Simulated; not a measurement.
# SiC: energy over two strains

How does the energy of SiC (F-43m, No. 216; 2 atoms in the cell) change over two coordinates at once? A grid of runs gives the map.

The COD entry's cell or inner coordinates are ideal or old and differ from later refinements, so a difference from it is no clean test against experiment.

Method: DFT PBEsol, scalar-relativistic, plane waves, PAW.

3 further runs of the same task are left out: 3 set aside as unsound or not needed.

## Step 1: The structure to begin with

Symmetry: F-43m, No. 216, cubic system. Conventional cell: a = 4.357 Å, b = 4.357 Å, c = 4.357 Å, α = 90.00°, β = 90.00°, γ = 90.00°. Si (site symmetry -43m) has 4 C at 1.89 Å as nearest neighbours. C (site symmetry -43m) has 4 Si at 1.89 Å as nearest neighbours.

As a file:

```cif
data_structure
_symmetry_space_group_name_H-M 'F-43m'
_symmetry_Int_Tables_number 216
_cell_length_a 4.3568
_cell_length_b 4.3568
_cell_length_c 4.3568
_cell_angle_alpha 90.000
_cell_angle_beta 90.000
_cell_angle_gamma 90.000
_cell_volume 82.70
loop_
_atom_site_label
_atom_site_type_symbol
_atom_site_symmetry_multiplicity
_atom_site_Wyckoff_symbol
_atom_site_fract_x
_atom_site_fract_y
_atom_site_fract_z
_atom_site_occupancy
Si1 Si 4 a 0.00000 0.00000 0.00000 1
C1 C 4 c 0.25000 0.25000 0.25000 1
```

It is the result of an earlier relaxation at this level (volume 10.34 Å³/atom; gap on the mesh: 1.24 eV).

## Step 2: The grid

The energy is mapped over two homogeneous strains; x, y and z are the crystal's own axes (z along the conventional c), which in the input's Cartesian frame point along (1.00, 0.00, 0.00), (0.00, 0.00, -1.00), (0.00, 1.00, 0.00).

The axes are (1) strain +e along x and -e along y: 9 values from −7.00 %; (2) strain +e along z and -e/2 along x and y: 9 values from −4 to 4 %.

Nothing else is relaxed (symmetry fixes all fractional coordinates). Energies count from the relaxed crystal. Points are written as (first, second).

Below, 8 of the grid's runs; all are launched alike.

## Step 3: Point (−1.75 %, 0 %)

Input file input.yaml:

```yaml
crystal:
  lattice:
    - [0.0, 2.17839457, 2.216516475]
    - [2.140272665, 0.0, 2.216516475]
    - [2.140272665, 2.17839457, 0.0]
  atoms:
    - { symbol: Si, position: [0.0, 0.0, 0.0] }
    - { symbol: C, position: [0.75, 0.75, 0.75] }
basis:
  ecutwfc: 520.0
kpoints:
  mp_grid: { grid: [10, 10, 10] }
hamiltonian:
  xc: pbesol
  pseudopotentials: { kind: paw, paw: { folder: soft_1 } }
scf:
  occupations: { method: gaussian, width: 0.05 }
output:
  forces: true
  stress: true
  eigenvalues: true
```

Launch:

```
> dft run input.yaml --threads 1 --pin off --max-ram 2048MiB --backend cpu --events-out ev --progress --plain --runs-dir out
```

The log of the run, shortened:

```text
Warning: <dir> the record states the generating functional pbe (its physics header spells it `PBE`), which answers neither for hamiltonian.xc's functional nor for the pbesol family's — results may be inconsistent (PPs are generated against a specific XC)
[...]
Warning: RAYON_NUM_THREADS=1 ignored (pool sized by the plan → 1); use --threads N
[...]
Pseudopotentials: kind: paw
Pseudopotential: Si, paw, valence charge 4, recommended cutoff 420 eV (normal), <dir>
Pseudopotential: C, paw, valence charge 4, recommended cutoff 420 eV (normal), <dir>
Functional definition: PBEsol
[...]
Crystal: 2 atoms, lattice volume = 20.668 Å³
Basis set: ecut = 520 eV, 535 PW (Γ), exchange–correlation on 48×48×48 points (8 copies of the dense FFT grid, shifted against one another)
Bands: 8, of which v1, the nominal top of the filled ones, is band 4 counted from 1 (3 counted from 0)
Symmetry: 4 space group operations
Space group: F222 (ITA 22), of the structure as read, at distance tolerance 2.7e-5 Å
k-points: 171 of 1000 (time reversal used)
[...]
SCF iter   1: F=—  HF=-870.132475 eV  |F-HF|=—  |Δ(HF+E_count)|=         —  Δρ=1.33e-1  dr2=4.49e0  ethr=3.10e-3  ⟨swp⟩=6.2  Hψ=11655  notcnv=0
[...]
SCF iter   7: F=-868.701182 eV  HF=-868.701182 eV  |F-HF|=1.48e-9  |Δ(HF+E_count)|=   6.78e-8  Δρ=7.28e-6  dr2=4.69e-9  ethr=1.25e-9  ⟨swp⟩=4.0  Hψ=4104  notcnv=0
[...]
SCF converged after 7 iterations
Free energy (F): -868.701182 eV
[...]
E sigma→0 (E₀):  -868.701182 eV
Fermi energy:    10.039948 eV
[...]
--- Forces (eV/Å), atoms counted from 1 ---
  atom   1  Si     0.00000000     0.00000000     0.00000000
  atom   2  C      0.00000000     0.00000000     0.00000000
[...]
--- Stress (GPa, compression-positive) ---
        4.270009       0.000000       0.000000
        0.000000       0.312883       0.000000
        0.000000       0.000000      -4.567124
  P = ⅓ Tr σ = 0.0053 GPa (0.053 kbar)
--- Band table (eV; the first three rows and the last of 171) ---
  k-point 0: bands = ["-5.9989", "9.3165", "9.4445", "9.5542", "15.6032", "16.6415", "16.6904", "16.7296"]
[...]
```

Wall time 5.4 s (1 thread of Arm Neoverse V1, shared host); peak memory 0.34 GiB.

Energy on the map's scale: 5.0 meV/atom.

## Step 4: Point (−1.75 %, 2 %)

input.yaml: that of step 3 with these lines changed.

```diff
@@ -2,5 +2,5 @@
   lattice:
-    - [0.0, 2.17839457, 2.216516475]
-    - [2.140272665, 0.0, 2.216516475]
-    - [2.140272665, 2.17839457, 0.0]
+    - [0.0, 2.2219624614, 2.1947325293]
+    - [2.1184887193, 0.0, 2.1947325293]
+    - [2.1184887193, 2.2219624614, 0.0]
   atoms:
```

Launch:

```
> dft run input.yaml --threads 1 --pin off --max-ram 2048MiB --backend cpu --events-out ev --progress --plain --runs-dir out
```

The log of the run, shortened:

```text
[...]
SCF converged after 7 iterations
Free energy (F): -868.692079 eV
[...]
E sigma→0 (E₀):  -868.692079 eV
Fermi energy:    10.033967 eV
[...]
--- Forces (eV/Å), atoms counted from 1 ---
  atom   1  Si     0.00000000     0.00000000     0.00000000
  atom   2  C      0.00000000     0.00000000     0.00000000
[...]
--- Stress (GPa, compression-positive) ---
        6.419236       0.000000       0.000000
        0.000000      -5.048757       0.000000
        0.000000       0.000000      -1.372420
  P = ⅓ Tr σ = -0.0006 GPa (-0.006 kbar)
--- Band table (eV; the first three rows and the last of 171) ---
  k-point 0: bands = ["-5.9960", "9.3100", "9.4054", "9.6225", "15.6078", "16.6238", "16.7227", "16.7485"]
[...]
```

Run time: 5.4 s. Hardware: 1 thread of Arm Neoverse V1, shared host; peak memory 0.34 GiB.

On the map this point reads 10 meV/atom.

## Step 5: Point (−1.75 %, −2 %)

input.yaml: that of step 4 with these lines changed.

```diff
@@ -2,5 +2,5 @@
   lattice:
-    - [0.0, 2.2219624614, 2.1947325293]
-    - [2.1184887193, 0.0, 2.1947325293]
-    - [2.1184887193, 2.2219624614, 0.0]
+    - [0.0, 2.1348266786, 2.2383004207]
+    - [2.1620566107, 0.0, 2.2383004207]
+    - [2.1620566107, 2.1348266786, 0.0]
   atoms:
```

Launch:

```
> dft run input.yaml --threads 1 --pin off --max-ram 2048MiB --backend cpu --events-out ev --progress --plain --runs-dir out
```

The log of the run, shortened:

```text
[...]
SCF converged after 7 iterations
Free energy (F): -868.690747 eV
[...]
E sigma→0 (E₀):  -868.690747 eV
Fermi energy:    10.047917 eV
[...]
--- Forces (eV/Å), atoms counted from 1 ---
  atom   1  Si     0.00000000     0.00000000     0.00000000
  atom   2  C      0.00000000    -0.00000000    -0.00000000
[...]
--- Stress (GPa, compression-positive) ---
        2.428868      -0.000000      -0.000000
       -0.000000       5.069394      -0.000000
       -0.000000      -0.000000      -7.467793
  P = ⅓ Tr σ = 0.0102 GPa (0.102 kbar)
--- Band table (eV; the first three rows and the last of 171) ---
  k-point 0: bands = ["-5.9961", "9.2481", "9.5072", "9.5819", "15.6044", "16.6472", "16.6840", "16.7605"]
[...]
```

It took 5.7 s on 1 thread of Arm Neoverse V1, shared host; peak memory 0.33 GiB.

On the map this point reads 10 meV/atom.

## Step 6: Grid point (−1.75 %, 4 %)

input.yaml: that of step 5 with these lines changed.

```diff
@@ -2,5 +2,5 @@
   lattice:
-    - [0.0, 2.1348266786, 2.2383004207]
-    - [2.1620566107, 0.0, 2.2383004207]
-    - [2.1620566107, 2.1348266786, 0.0]
+    - [0.0, 2.2655303528, 2.1729485836]
+    - [2.0967047736, 0.0, 2.1729485836]
+    - [2.0967047736, 2.2655303528, 0.0]
   atoms:
```

Launch:

```
> dft run input.yaml --threads 1 --pin off --max-ram 2048MiB --backend cpu --events-out ev --progress --plain --runs-dir out
```

The log of the run, shortened:

```text
Warning: <dir> the record states the generating functional pbe (its physics header spells it `PBE`), which answers neither for hamiltonian.xc's functional nor for the pbesol family's — results may be inconsistent (PPs are generated against a specific XC)
[...]
Warning: RAYON_NUM_THREADS=1 ignored (pool sized by the plan → 1); use --threads N
[...]
Pseudopotentials: kind: paw
Pseudopotential: Si, paw, valence charge 4, recommended cutoff 420 eV (normal), <dir>
Pseudopotential: C, paw, valence charge 4, recommended cutoff 420 eV (normal), <dir>
Functional definition: PBEsol
[...]
Crystal: 2 atoms, lattice volume = 20.644 Å³
Basis set: ecut = 520 eV, 551 PW (Γ), exchange–correlation on 48×48×48 points (8 copies of the dense FFT grid, shifted against one another)
Bands: 8, of which v1, the nominal top of the filled ones, is band 4 counted from 1 (3 counted from 0)
Symmetry: 4 space group operations
Space group: F222 (ITA 22), of the structure as read, at distance tolerance 2.7e-5 Å
k-points: 171 of 1000 (time reversal used)
[...]
SCF iter   1: F=—  HF=-870.092424 eV  |F-HF|=—  |Δ(HF+E_count)|=         —  Δρ=1.33e-1  dr2=4.49e0  ethr=3.10e-3  ⟨swp⟩=6.2  Hψ=11676  notcnv=0
[...]
SCF iter   7: F=-868.661491 eV  HF=-868.661491 eV  |F-HF|=1.89e-9  |Δ(HF+E_count)|=   7.43e-8  Δρ=8.13e-6  dr2=5.82e-9  ethr=1.25e-9  ⟨swp⟩=4.0  Hψ=4104  notcnv=0
[...]
SCF converged after 7 iterations
Free energy (F): -868.661491 eV
[...]
E sigma→0 (E₀):  -868.661491 eV
Fermi energy:    10.049573 eV
[...]
--- Forces (eV/Å), atoms counted from 1 ---
  atom   1  Si     0.00000000     0.00000000     0.00000000
  atom   2  C      0.00000000     0.00000000     0.00000000
[...]
--- Stress (GPa, compression-positive) ---
        8.901374       0.000000       0.000000
        0.000000     -11.015362       0.000000
        0.000000       0.000000       2.140849
  P = ⅓ Tr σ = 0.0090 GPa (0.090 kbar)
--- Band table (eV; the first three rows and the last of 171) ---
  k-point 0: bands = ["-5.9876", "9.1770", "9.5151", "9.7122", "15.6125", "16.6303", "16.7390", "16.8180"]
[...]
```

It took 5.9 s on 1 thread of Arm Neoverse V1, shared host; peak memory 0.33 GiB.

That is 25 meV/atom from the zero.

## Step 7: The run at (−1.75 %, −3 %)

input.yaml: that of step 6 with these lines changed.

```diff
@@ -2,5 +2,5 @@
   lattice:
-    - [0.0, 2.2655303528, 2.1729485836]
-    - [2.0967047736, 0.0, 2.1729485836]
-    - [2.0967047736, 2.2655303528, 0.0]
+    - [0.0, 2.1130427329, 2.2491923935]
+    - [2.1729485836, 0.0, 2.2491923935]
+    - [2.1729485836, 2.1130427329, 0.0]
   atoms:
```

Launch:

```
> dft run input.yaml --threads 1 --pin off --max-ram 2048MiB --backend cpu --events-out ev --progress --plain --runs-dir out
```

The log of the run, shortened:

```text
Warning: <dir> the record states the generating functional pbe (its physics header spells it `PBE`), which answers neither for hamiltonian.xc's functional nor for the pbesol family's — results may be inconsistent (PPs are generated against a specific XC)
[...]
Warning: RAYON_NUM_THREADS=1 ignored (pool sized by the plan → 1); use --threads N
[...]
Pseudopotentials: kind: paw
Pseudopotential: Si, paw, valence charge 4, recommended cutoff 420 eV (normal), <dir>
Pseudopotential: C, paw, valence charge 4, recommended cutoff 420 eV (normal), <dir>
Functional definition: PBEsol
[...]
Crystal: 2 atoms, lattice volume = 20.654 Å³
Basis set: ecut = 520 eV, 551 PW (Γ), exchange–correlation on 48×48×48 points (8 copies of the dense FFT grid, shifted against one another)
Bands: 8, of which v1, the nominal top of the filled ones, is band 4 counted from 1 (3 counted from 0)
Symmetry: 4 space group operations
Space group: F222 (ITA 22), of the structure as read, at distance tolerance 2.7e-5 Å
k-points: 171 of 1000 (time reversal used)
[...]
SCF iter   1: F=—  HF=-870.109907 eV  |F-HF|=—  |Δ(HF+E_count)|=         —  Δρ=1.33e-1  dr2=4.49e0  ethr=3.10e-3  ⟨swp⟩=6.2  Hψ=11671  notcnv=0
[...]
SCF iter   7: F=-868.678806 eV  HF=-868.678806 eV  |F-HF|=1.39e-9  |Δ(HF+E_count)|=   6.41e-8  Δρ=7.23e-6  dr2=4.56e-9  ethr=1.25e-9  ⟨swp⟩=4.0  Hψ=4101  notcnv=0
[...]
SCF converged after 7 iterations
Free energy (F): -868.678806 eV
[...]
E sigma→0 (E₀):  -868.678806 eV
Fermi energy:    10.044179 eV
[...]
--- Forces (eV/Å), atoms counted from 1 ---
  atom   1  Si     0.00000000     0.00000000     0.00000000
  atom   2  C      0.00000000    -0.00000000    -0.00000000
[...]
--- Stress (GPa, compression-positive) ---
        1.614190      -0.000000      -0.000000
       -0.000000       7.224933      -0.000000
       -0.000000      -0.000000      -8.816747
  P = ⅓ Tr σ = 0.0075 GPa (0.075 kbar)
--- Band table (eV; the first three rows and the last of 171) ---
  k-point 0: bands = ["-5.9925", "9.2216", "9.4915", "9.6522", "15.6086", "16.6322", "16.7149", "16.7851"]
[...]
```

It took 5.8 s on 1 thread of Arm Neoverse V1, shared host; peak memory 0.32 GiB.

That is 16 meV/atom from the zero.

## Step 8: The run at (−1.75 %, 1 %)

input.yaml: that of step 7 with these lines changed.

```diff
@@ -2,5 +2,5 @@
   lattice:
-    - [0.0, 2.1130427329, 2.2491923935]
-    - [2.1729485836, 0.0, 2.2491923935]
-    - [2.1729485836, 2.1130427329, 0.0]
+    - [0.0, 2.2001785157, 2.2056245021]
+    - [2.1293806922, 0.0, 2.2056245021]
+    - [2.1293806922, 2.2001785157, 0.0]
   atoms:
```

Launch:

```
> dft run input.yaml --threads 1 --pin off --max-ram 2048MiB --backend cpu --events-out ev --progress --plain --runs-dir out
```

The log of the run, shortened:

```text
[...]
SCF converged after 7 iterations
Free energy (F): -868.699194 eV
[...]
E sigma→0 (E₀):  -868.699194 eV
Fermi energy:    10.034222 eV
[...]
--- Forces (eV/Å), atoms counted from 1 ---
  atom   1  Si     0.00000000     0.00000000     0.00000000
  atom   2  C      0.00000000     0.00000000     0.00000000
[...]
--- Stress (GPa, compression-positive) ---
        5.304512       0.000000       0.000000
        0.000000      -2.291962       0.000000
        0.000000       0.000000      -3.008057
  P = ⅓ Tr σ = 0.0015 GPa (0.015 kbar)
--- Band table (eV; the first three rows and the last of 171) ---
  k-point 0: bands = ["-5.9981", "9.3583", "9.3770", "9.5857", "15.6051", "16.6296", "16.7178", "16.7232"]
[...]
```

Run time: 5.5 s. Hardware: 1 thread of Arm Neoverse V1, shared host; peak memory 0.32 GiB.

Energy on the map's scale: 6 meV/atom.

## Step 9: The run at (−1.75 %, −1 %)

input.yaml: that of step 8 with these lines changed.

```diff
@@ -2,5 +2,5 @@
   lattice:
-    - [0.0, 2.2001785157, 2.2056245021]
-    - [2.1293806922, 0.0, 2.2056245021]
-    - [2.1293806922, 2.2001785157, 0.0]
+    - [0.0, 2.1566106243, 2.2274084478]
+    - [2.1511646379, 0.0, 2.2274084478]
+    - [2.1511646379, 2.1566106243, 0.0]
   atoms:
```

Launch:

```
> dft run input.yaml --threads 1 --pin off --max-ram 2048MiB --backend cpu --events-out ev --progress --plain --runs-dir out
```

The log of the run, shortened:

```text
[...]
SCF converged after 7 iterations
Free energy (F): -868.698286 eV
[...]
E sigma→0 (E₀):  -868.698286 eV
Fermi energy:    10.051236 eV
[...]
--- Forces (eV/Å), atoms counted from 1 ---
  atom   1  Si    -0.00000000     0.00000000     0.00000000
  atom   2  C      0.00000000    -0.00000000     0.00000000
[...]
--- Stress (GPa, compression-positive) ---
        3.312697       0.000000      -0.000000
        0.000000       2.766144       0.000000
       -0.000000       0.000000      -6.052574
  P = ⅓ Tr σ = 0.0088 GPa (0.088 kbar)
--- Band table (eV; the first three rows and the last of 171) ---
  k-point 0: bands = ["-5.9982", "9.2797", "9.5127", "9.5280", "15.6028", "16.6596", "16.6668", "16.7420"]
[...]
```

Wall time 5 s (1 thread of Arm Neoverse V1, shared host); peak memory 0.32 GiB.

Energy on the map's scale: 6 meV/atom.

## Step 10: Grid point (−1.75 %, 3 %)

input.yaml: that of step 9 with these lines changed.

```diff
@@ -2,5 +2,5 @@
   lattice:
-    - [0.0, 2.1566106243, 2.2274084478]
-    - [2.1511646379, 0.0, 2.2274084478]
-    - [2.1511646379, 2.1566106243, 0.0]
+    - [0.0, 2.2437464071, 2.1838405564]
+    - [2.1075967465, 0.0, 2.1838405564]
+    - [2.1075967465, 2.2437464071, 0.0]
   atoms:
```

Launch:

```
> dft run input.yaml --threads 1 --pin off --max-ram 2048MiB --backend cpu --events-out ev --progress --plain --runs-dir out
```

The log of the run, shortened:

```text
Warning: <dir> the record states the generating functional pbe (its physics header spells it `PBE`), which answers neither for hamiltonian.xc's functional nor for the pbesol family's — results may be inconsistent (PPs are generated against a specific XC)
[...]
Warning: RAYON_NUM_THREADS=1 ignored (pool sized by the plan → 1); use --threads N
[...]
Pseudopotentials: kind: paw
Pseudopotential: Si, paw, valence charge 4, recommended cutoff 420 eV (normal), <dir>
Pseudopotential: C, paw, valence charge 4, recommended cutoff 420 eV (normal), <dir>
Functional definition: PBEsol
[...]
Crystal: 2 atoms, lattice volume = 20.654 Å³
Basis set: ecut = 520 eV, 551 PW (Γ), exchange–correlation on 48×48×48 points (8 copies of the dense FFT grid, shifted against one another)
Bands: 8, of which v1, the nominal top of the filled ones, is band 4 counted from 1 (3 counted from 0)
Symmetry: 4 space group operations
Space group: F222 (ITA 22), of the structure as read, at distance tolerance 2.7e-5 Å
k-points: 171 of 1000 (time reversal used)
[...]
SCF iter   1: F=—  HF=-870.110571 eV  |F-HF|=—  |Δ(HF+E_count)|=         —  Δρ=1.33e-1  dr2=4.49e0  ethr=3.10e-3  ⟨swp⟩=6.2  Hψ=11662  notcnv=0
[...]
SCF iter   7: F=-868.679592 eV  HF=-868.679592 eV  |F-HF|=1.62e-9  |Δ(HF+E_count)|=   6.89e-8  Δρ=7.62e-6  dr2=5.09e-9  ethr=1.25e-9  ⟨swp⟩=4.0  Hψ=4104  notcnv=0
[...]
SCF converged after 7 iterations
Free energy (F): -868.679592 eV
[...]
E sigma→0 (E₀):  -868.679592 eV
Fermi energy:    10.039117 eV
[...]
--- Forces (eV/Å), atoms counted from 1 ---
  atom   1  Si     0.00000000     0.00000000     0.00000000
  atom   2  C      0.00000000    -0.00000000    -0.00000000
[...]
--- Stress (GPa, compression-positive) ---
        7.617289      -0.000000      -0.000000
       -0.000000      -7.957018      -0.000000
       -0.000000      -0.000000       0.342988
  P = ⅓ Tr σ = 0.0011 GPa (0.011 kbar)
--- Band table (eV; the first three rows and the last of 171) ---
  k-point 0: bands = ["-5.9925", "9.2434", "9.4576", "9.6647", "15.6106", "16.6241", "16.7280", "16.7820"]
[...]
```

It took 4.9 s on 1 thread of Arm Neoverse V1, shared host; peak memory 0.32 GiB.

That is 16 meV/atom from the zero.

## Step 11: The map

45 points were computed, 36 more follow by symmetry. Energies in meV/atom, from the relaxed crystal:

| strain +e along z and -e/2 along x and y (%) ↓, strain +e along x and -e along y (%) → | −7.00 | −5.25 | −3.50 | −1.75 | 0.00 | 1.75 | 3.50 | 5.25 | 7.00 |
| --- | --- | --- | --- | --- | --- | --- | --- | --- | --- |
| 4 | 85 | 57 | 37 | 25 | 21 | 25 | 37 | 57 | 85 |
| 3 | 80 | 50 | 29 | 16 | 12 | 16 | 29 | 50 | 80 |
| 2 | 77 | 46 | 23 | 10 | 5 | 10 | 23 | 46 | 77 |
| 1 | 77 | 44 | 20 | 6 | 1 | 6 | 20 | 44 | 77 |
| 0 | 80 | 45 | 20 | 5 | 0 | 5 | 20 | 45 | 80 |
| −1 | 85 | 48 | 22 | 6 | 1 | 6 | 22 | 48 | 85 |
| −2 | 92 | 54 | 27 | 10 | 5 | 10 | 27 | 54 | 92 |
| −3 | 102 | 62 | 33 | 16 | 10 | 16 | 33 | 62 | 102 |
| −4 | 114 | 72 | 42 | 24 | 18 | 24 | 42 | 72 | 114 |

On the same grid, pressure (GPa):

```tsv
strain +e along z and -e/2 along x and y (%) ↓, strain +e along x and -e along y (%) →	−7.00	−5.25	−3.50	−1.75	0.00	1.75	3.50	5.25	7.00
4	−0.22	−0.11	−0.04	0.01	0.03	0.01	−0.04	−0.11	−0.22
3	−0.17	−0.09	−0.04	0.00	0.01	0.00	−0.04	−0.09	−0.17
2	−0.11	−0.06	−0.03	0.00	0.01	0.00	−0.03	−0.06	−0.11
1	−0.05	−0.03	−0.01	0.00	0.01	0.00	−0.01	−0.03	−0.05
0	0.01	0.01	0.00	0.01	0.01	0.01	0.00	0.01	0.01
−1	0.08	0.04	0.02	0.01	0.01	0.01	0.02	0.04	0.08
−2	0.14	0.07	0.03	0.01	0.00	0.01	0.03	0.07	0.14
−3	0.20	0.10	0.04	0.01	0.00	0.01	0.04	0.10	0.20
−4	0.25	0.13	0.05	0.00	−0.02	0.00	0.05	0.13	0.25
```

The band gap on the k-mesh (eV) at each point:

| strain +e along z and -e/2 along x and y (%) ↓, strain +e along x and -e along y (%) → | −7.00 | −5.25 | −3.50 | −1.75 | 0.00 | 1.75 | 3.50 | 5.25 | 7.00 |
| --- | --- | --- | --- | --- | --- | --- | --- | --- | --- |
| 4 | 0.00 | 0.21 | 0.44 | 0.68 | 0.93 | 0.68 | 0.44 | 0.21 | 0.00 |
| 3 | 0.06 | 0.28 | 0.51 | 0.75 | 1.01 | 0.75 | 0.51 | 0.28 | 0.06 |
| 2 | 0.12 | 0.34 | 0.57 | 0.82 | 1.08 | 0.82 | 0.57 | 0.34 | 0.12 |
| 1 | 0.17 | 0.40 | 0.64 | 0.90 | 1.16 | 0.90 | 0.64 | 0.40 | 0.17 |
| 0 | 0.23 | 0.46 | 0.71 | 0.97 | 1.24 | 0.97 | 0.71 | 0.46 | 0.23 |
| −1 | 0.28 | 0.53 | 0.78 | 1.05 | 1.09 | 1.05 | 0.78 | 0.53 | 0.28 |
| −2 | 0.34 | 0.59 | 0.85 | 0.93 | 0.93 | 0.93 | 0.85 | 0.59 | 0.34 |
| −3 | 0.40 | 0.65 | 0.78 | 0.78 | 0.79 | 0.78 | 0.78 | 0.65 | 0.40 |
| −4 | 0.43 | 0.61 | 0.63 | 0.64 | 0.64 | 0.64 | 0.63 | 0.61 | 0.43 |

## Step 12: Outcome

```
                   quantity                                                                         value
               lowest point                                                     (0.00 %, 0 %), 0 meV/atom
     highest computed point                                (−7.00 %, −4 %), 114 meV/atom above the lowest
             pressure (GPa)  −0.22 at (−7.00 %, 4 %) to 0.25 at (−7.00 %, −4 %); 0.01 at the lowest point
band gap on the k-mesh (eV)     0.00 at (−7.00 %, 4 %) to 1.24 at (0.00 %, 0 %); 1.24 at the lowest point
        time for all points                                                4 min on 1 thread, shared host
```

**Reading.** The lowest computed point is at (0.00 %, 0 %), which is the relaxed crystal itself. No other kind of well shows on this grid. The highest computed point, (−7.00 %, −4 %), lies 114 meV/atom above the lowest. Round the minimum the two coordinates are nearly uncoupled. The curvatures of the interpolated surface at the minimum, over the volume, give stiffnesses of about 500 and 380 GPa for the two patterns (per unit amplitude as drawn, so not the usual moduli); on a grid this wide they are rough.

These are semilocal Kohn-Sham gaps, which aren't the measured quantity. Such gaps usually fall short of the measured ones.
